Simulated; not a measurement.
The system is YSi.

```xyz
4
Lattice="2.1433 -5.2838 0.0000 2.1433 5.2838 0.0000 0.0000 0.0000 3.8337" Properties=species:S:1:pos:R:3 pbc="T T T"
Y     2.1433   -3.7977    0.9584
Y     2.1433    3.7977    2.8752
Si    2.1433   -0.7981    0.9584
Si    2.1433    0.7981    2.8752
```

The cell is a database's computed one.

```yaml
Program: an electronic-structure code
Task: relaxation of cell and atoms
Functional: PBEsol
Dispersion: D3(BJ)
Potentials_or_basis: built-in PAW
Cutoff: "420 eV (not typed: the program's choice for these potentials)"
k_mesh: 7 × 7 × 7
Occupations: fermi-dirac, width 0.05 eV
Spin: no spin polarisation
```

At the start: volume 21.71 Å³/atom.

Problem. How do energy, volume and symmetry change on relaxing?

Solution. It ends after 5 steps and the volume is 20.37 Å³/atom (-6.1 %); space group Cmcm (No. 63, to 0.05 Å).

The path:
```
step  energy change (eV)  largest force (eV/Å)  volume (Å³)
   1              0.0000                0.0619        86.83
   2             -0.0997                0.0511        82.15
   3             -0.1019                0.0272        81.48
   4             -0.1021                0.0044        81.49
   5             -0.1017                0.0044        81.49
```

Final structure:
```
Y Si
1.0
     2.09085   -5.17105    0.00000
     2.09085    5.17105    0.00000
     0.00000    0.00000    3.76869
Y Si
2 2
Direct
  0.85915 0.14085 0.25000
  0.14085 0.85915 0.75000
  0.57607 0.42393 0.25000
  0.42393 0.57607 0.75000
```

Caveat: the plane-wave basis is chosen anew once the cell has moved, so the energies of steps on either side of that aren't comparable; the PAW data sets come from PBE, with cores solved anew for the run's functional, which leaves a small shift of forces and pressure.

Timing: the PBEsol+D3(BJ) cell relaxation behind this (4 atoms in its input) took 9.2 s on 2 threads of Intel Xeon 6975P-C (Granite Rapids), with a peak memory of 0.49 GiB. Command: `dft run input.yaml --threads 2 --pin off --max-ram 5632MiB --backend cpu --events-out ev --progress --plain --runs-dir out`. The host was shared, and the program was a development build.
